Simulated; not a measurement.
**64-atom supercell of zincblende ZnSe**

Aim: the perfect cell at several levels of theory (PBEsol, HSE06 and r²SCAN), as the reference that defects and stacks are counted from.

Program: an electronic-structure code, PAW, plane waves. These are calculated values, not measurements.

### 1 The system as built

64 atoms (32 Zn, 32 Se); a = 11.267 Å, b = 11.267 Å, c = 11.267 Å, α = 90.00°, β = 90.00°, γ = 90.00°.

Steps to follow: (2) PBEsol single point at the Γ point alone, on 1 × NVIDIA GB300 Max-Q with 8 threads of Arm Neoverse-V2; (3) HSE06 single point at the Γ point alone, on 1 × NVIDIA GB300 Max-Q with 8 threads of Arm Neoverse-V2; (4) r²SCAN single point at the Γ point alone, on 1 × NVIDIA GB300 Max-Q with 8 threads of Arm Neoverse-V2.

### 2 PBEsol single point

File in.yaml:

```yaml
crystal:
  lattice:
    - [11.266746, 0.000000, 0.000000]
    - [0.000000, 11.266746, 0.000000]
    - [0.000000, 0.000000, 11.266746]
  atoms:
    - { symbol: Zn, position: [0.000000, 0.000000, 0.000000] }
    - { symbol: Zn, position: [0.000000, 0.000000, 0.500000] }
    - { symbol: Zn, position: [0.000000, 0.500000, 0.000000] }
    - { symbol: Zn, position: [0.000000, 0.500000, 0.500000] }
    - { symbol: Zn, position: [0.500000, 0.000000, 0.000000] }
    - { symbol: Zn, position: [0.500000, 0.000000, 0.500000] }
    - { symbol: Zn, position: [0.500000, 0.500000, 0.000000] }
    - { symbol: Zn, position: [0.500000, 0.500000, 0.500000] }
    - { symbol: Zn, position: [0.250000, 0.250000, 0.000000] }
    - { symbol: Zn, position: [0.250000, 0.250000, 0.500000] }
    - { symbol: Zn, position: [0.250000, 0.750000, 0.000000] }
    - { symbol: Zn, position: [0.250000, 0.750000, 0.500000] }
    - { symbol: Zn, position: [0.750000, 0.250000, 0.000000] }
    - { symbol: Zn, position: [0.750000, 0.250000, 0.500000] }
    - { symbol: Zn, position: [0.750000, 0.750000, 0.000000] }
    - { symbol: Zn, position: [0.750000, 0.750000, 0.500000] }
    - { symbol: Zn, position: [0.250000, 0.000000, 0.250000] }
    - { symbol: Zn, position: [0.250000, 0.000000, 0.750000] }
    - { symbol: Zn, position: [0.250000, 0.500000, 0.250000] }
    - { symbol: Zn, position: [0.250000, 0.500000, 0.750000] }
    - { symbol: Zn, position: [0.750000, 0.000000, 0.250000] }
    - { symbol: Zn, position: [0.750000, 0.000000, 0.750000] }
    - { symbol: Zn, position: [0.750000, 0.500000, 0.250000] }
    - { symbol: Zn, position: [0.750000, 0.500000, 0.750000] }
    - { symbol: Zn, position: [0.000000, 0.250000, 0.250000] }
    - { symbol: Zn, position: [0.000000, 0.250000, 0.750000] }
    - { symbol: Zn, position: [0.000000, 0.750000, 0.250000] }
    - { symbol: Zn, position: [0.000000, 0.750000, 0.750000] }
    - { symbol: Zn, position: [0.500000, 0.250000, 0.250000] }
    - { symbol: Zn, position: [0.500000, 0.250000, 0.750000] }
    - { symbol: Zn, position: [0.500000, 0.750000, 0.250000] }
    - { symbol: Zn, position: [0.500000, 0.750000, 0.750000] }
    - { symbol: Se, position: [0.125000, 0.125000, 0.125000] }
    - { symbol: Se, position: [0.125000, 0.125000, 0.625000] }
    - { symbol: Se, position: [0.125000, 0.625000, 0.125000] }
    - { symbol: Se, position: [0.125000, 0.625000, 0.625000] }
    - { symbol: Se, position: [0.625000, 0.125000, 0.125000] }
    - { symbol: Se, position: [0.625000, 0.125000, 0.625000] }
    - { symbol: Se, position: [0.625000, 0.625000, 0.125000] }
    - { symbol: Se, position: [0.625000, 0.625000, 0.625000] }
    - { symbol: Se, position: [0.375000, 0.375000, 0.125000] }
    - { symbol: Se, position: [0.375000, 0.375000, 0.625000] }
    - { symbol: Se, position: [0.375000, 0.875000, 0.125000] }
    - { symbol: Se, position: [0.375000, 0.875000, 0.625000] }
    - { symbol: Se, position: [0.875000, 0.375000, 0.125000] }
    - { symbol: Se, position: [0.875000, 0.375000, 0.625000] }
    - { symbol: Se, position: [0.875000, 0.875000, 0.125000] }
    - { symbol: Se, position: [0.875000, 0.875000, 0.625000] }
    - { symbol: Se, position: [0.375000, 0.125000, 0.375000] }
    - { symbol: Se, position: [0.375000, 0.125000, 0.875000] }
    - { symbol: Se, position: [0.375000, 0.625000, 0.375000] }
    - { symbol: Se, position: [0.375000, 0.625000, 0.875000] }
    - { symbol: Se, position: [0.875000, 0.125000, 0.375000] }
    - { symbol: Se, position: [0.875000, 0.125000, 0.875000] }
    - { symbol: Se, position: [0.875000, 0.625000, 0.375000] }
    - { symbol: Se, position: [0.875000, 0.625000, 0.875000] }
    - { symbol: Se, position: [0.125000, 0.375000, 0.375000] }
    - { symbol: Se, position: [0.125000, 0.375000, 0.875000] }
    - { symbol: Se, position: [0.125000, 0.875000, 0.375000] }
    - { symbol: Se, position: [0.125000, 0.875000, 0.875000] }
    - { symbol: Se, position: [0.625000, 0.375000, 0.375000] }
    - { symbol: Se, position: [0.625000, 0.375000, 0.875000] }
    - { symbol: Se, position: [0.625000, 0.875000, 0.375000] }
    - { symbol: Se, position: [0.625000, 0.875000, 0.875000] }
kpoints:
  mp_grid: { grid: [1, 1, 1] }
hamiltonian:
  xc: pbesol
scf:
  occupations: { method: fermi_dirac, width: 0.01 }
output:
  forces: true
  eigenvalues: true
  stress: true
  populations: true
  eigenstates: { kpoints: [[0, 0, 0]], e_range: [-6.0, 6.0], localisation: true }
```

### 3 HSE06 on the same atoms

in.yaml: that of step 2 with these lines changed.

```diff
@@ -73,3 +73,3 @@
 hamiltonian:
-  xc: pbesol
+  xc: hse06
 scf:
@@ -79,3 +79,2 @@
   eigenvalues: true
-  stress: true
   populations: true
```

### 4 r²SCAN single point

in.yaml: that of step 3 with these lines changed.

```diff
@@ -73,3 +73,3 @@
 hamiltonian:
-  xc: hse06
+  xc: r2scan
 scf:
```

Q: Predict the outcome of this session. Wanted: for each run, top filled to lowest empty; energy; pressure.

The runs gave:

```
 level         time  top filled to lowest empty (eV)  energy (eV/atom)  pressure (GPa)
PBEsol  5.2 s (GPU)                             1.22        -4353.1870            0.34
 HSE06   70 s (GPU)                             2.52        -4395.5551               -
r²SCAN  9.2 s (GPU)                             1.93        -4402.7155               -
```

**What this shows.** At the same k points, PBEsol gives a spacing 1.30 eV smaller and r²SCAN gives a spacing 0.59 eV smaller than the 2.52 eV of HSE06. A measured gap of Zn32Se32 is 2.695 eV (an exciton energy, a little under the gap; 300 K; “Alloy Disordering Effects on the Thermal Conductivity and Energy Gap Temperature Dependence of Cd1−xZnxSe Ternary Crystals Grown by the Bridgman Method”, 2023, pmc:10253836); the PBEsol 1.22 eV misses it by -54.6 %. So large a miss can be the level of theory's own, or it may mean another phase, state or a wrong row. Other levels miss it by -6 % (HSE06), -28 % (r²SCAN). The calculated gaps hold no lattice vibrations or excitons. Exact exchange costs time: HSE06 ran about 14 times as long as PBEsol on the same kind of device. No spin–orbit coupling is included; with elements this heavy it would shift the edges. With one k point the spacing samples only the states that fold onto it, so it can exceed the gap over the zone.

**Sources of the measured values.**

“Alloy Disordering Effects on the Thermal Conductivity and Energy Gap Temperature Dependence of Cd1−xZnxSe Ternary Crystals Grown by the Bridgman Method”, 2023, pmc:10253836 reports, for a bulk crystal of Zn32Se32 at 300 K: band gap 2.695 ± 0.003 eV (an exciton energy, a little under the gap).
